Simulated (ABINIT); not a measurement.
A calculation with ABINIT 10.8.3 (patched build) of GdRh (native input, structure typed inline):

File run.abi:

```
pp_dirpath "./"
pseudos "Gd.GGA_PBE-JTH.xml, Rh.GGA_PBE-JTH.xml"

acell 3*1.0
rprim
     6.4912092381     0.0000000000     0.0000000000
     0.0000000000     6.4912092381     0.0000000000
     0.0000000000     0.0000000000     6.4912092381
ntypat 2
znucl 64 45
natom 2
typat 1 2
xred
     0.0000000000     0.0000000000     0.0000000000
     0.5000000000     0.5000000000     0.5000000000

ecut 20.0
pawecutdg 40.0

kptopt 1
ngkpt 8 8 8
nshiftk 1
shiftk 0.0 0.0 0.0

ixc 11

nband 27
occopt 3
tsmear 0.05 eV

nsppol 2
spinat
     0.0000000000     0.0000000000     7.0000000000
     0.0000000000     0.0000000000     0.6000000000

nstep 100
tolvrs 1.0e-9

iomode 3
prtwf 0
prteig 0
prtebands 0
prtden 1
prtvha 1
prtvclmb 1
prtpot 1
```

Potentials or basis: JTH PAW PBE v2.0.

Launch:

```sh
$ abinit run.abi > log 2>&1
```

Problem. Write the same calculation in another form: ASE script, structure typed inline.

Solution. As run:

File run.py:

```python
import json, os
import numpy as np
from ase.units import GPa
from ase.calculators.abinit import Abinit, AbinitProfile
from ase import Atoms

atoms = Atoms(['Gd', 'Rh'],
              cell=[[3.435, 0.0, 0.0], [0.0, 3.435, 0.0], [0.0, 0.0, 3.435]],
              scaled_positions=[[0.0, 0.0, 0.0], [0.5, 0.5, 0.5]],
              pbc=True)
atoms.set_initial_magnetic_moments([7.0, 0.6])

profile = AbinitProfile(command='abinit', pp_paths=[os.path.abspath('pseudos')])
params = dict(
    pps='pawxml', xc='PBE',
    ecut=544.2277,
    pawecutdg=1088.4554,
    kptopt=1,
    ngkpt=[8, 8, 8],
    nshiftk=1,
    shiftk=[0.0, 0.0, 0.0],
    ixc=11,
    nband=27,
    occopt=3,
    tsmear=0.05,
    nstep=100,
    tolvrs=1e-09,
    prtwf=0,
    prtden=0,
)

atoms.calc = Abinit(profile=profile, directory='run', **params)
energy = atoms.get_potential_energy()
forces = atoms.get_forces()
stress = atoms.get_stress()
print(f'energy {energy:.6f} eV')
print('forces (eV/A)')
print(np.round(forces, 5))
print('stress (GPa, Voigt, tension positive)', np.round(stress / GPa, 4))
json.dump(dict(energy=energy, forces=forces.tolist(), stress=stress.tolist(), cell=atoms.cell.tolist(), frac=atoms.get_scaled_positions(wrap=False).tolist()), open('results.json', 'w'))
```

Potentials or basis: JTH PAW PBE v2.0.

Run with:

```console
$ python run.py
```

Both were run:

|  | native input, structure typed inline | ASE script, structure typed inline |
| --- | --- | --- |
| Pressure | 3.4 GPa | 3.4 GPa |
| Band gap on the k mesh | none (metal or under the smearing width) | none (metal or under the smearing width) |
| Net moment | 7.01 μB per cell | 7.01 μB per cell |
| Site moments | Gd +6.96; Rh -0.12 μB | Gd +6.96; Rh -0.12 μB |
| Valence electrons inside the program's atomic spheres | Gd 15.55; Rh 14.94 | Gd 15.55; Rh 14.94 |

Keys that steer only the numerical path or the files written may differ.

Caveat: small starting moments can end in a higher magnetic state in this program; spin-orbit coupling is left out, which moves the levels of the heavy elements; without U or exact exchange the f levels are misplaced, which can shift volumes.

Time and hardware: of two timed runs behind this (PBE single point; inputs of 2 atoms), the shorter took 4.5 min of wall time and the longer 4.6 min, on one thread of Arm Neoverse V1. The hosts were shared, so the times are rough.
